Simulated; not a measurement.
# KCeS2: equation of state with BLYP

Crystal: KCeS2.

```
Ce K S
1.0
     2.11792    1.22278    7.32508
    -2.11792    1.22278    7.32508
     0.00000   -2.44556    7.32508
Ce K S
1 1 2
Cartesian
  0.0000 0.0000 0.0000
  0.0000 0.0000 10.9876
  0.0000 0.0000 16.1764
  0.0000 0.0000 5.7989
```

The cell is a database's computed one.

```json
{"Program": "unnamed code", "Task": "equation of state", "Functional": "BLYP", "Potentials or basis": "built-in PAW", "Cutoff": "420 eV", "Density cutoff": "1680 eV", "k mesh": "7 × 7 × 7", "Occupations": "fermi-dirac, width 0.05 eV", "Spin": "collinear spin, ferromagnetic start", "Starting moments": "[1.0, 0.0, 0.0, 0.0] μB"}
```

```yaml
Equilibrium_volume: 29.97 Å³/atom
Bulk_modulus_at_fixed_shape_and_positions: 44 GPa
Pressure_derivative_of_the_bulk_modulus: 3.8
```

Energy against volume, from the lowest point:
| volume (Å³/atom) | energy (meV/atom) |
| --- | --- |
| 26.748 | 56.40 |
| 27.317 | 36.95 |
| 27.886 | 22.00 |
| 28.455 | 11.19 |
| 29.024 | 4.14 |
| 29.593 | 0.51 |
| 30.162 | 0.00 |

All runs of the series together: 6.3 min on 2 threads of Intel(R) Xeon(R) Processor @ 2.50GHz (Skylake/Cascade Lake), on a shared host.

Caveat: the potentials were made for another functional, which shifts forces and pressure; the cell was scaled at fixed shape and fractional positions, which overstates the stiffness of a crystal with free parameters, most of all of layers and chains; without U or exact exchange the f levels are misplaced, which can close gaps and shift moments and volumes. The state reached can hang on the start; a lower one may exist.
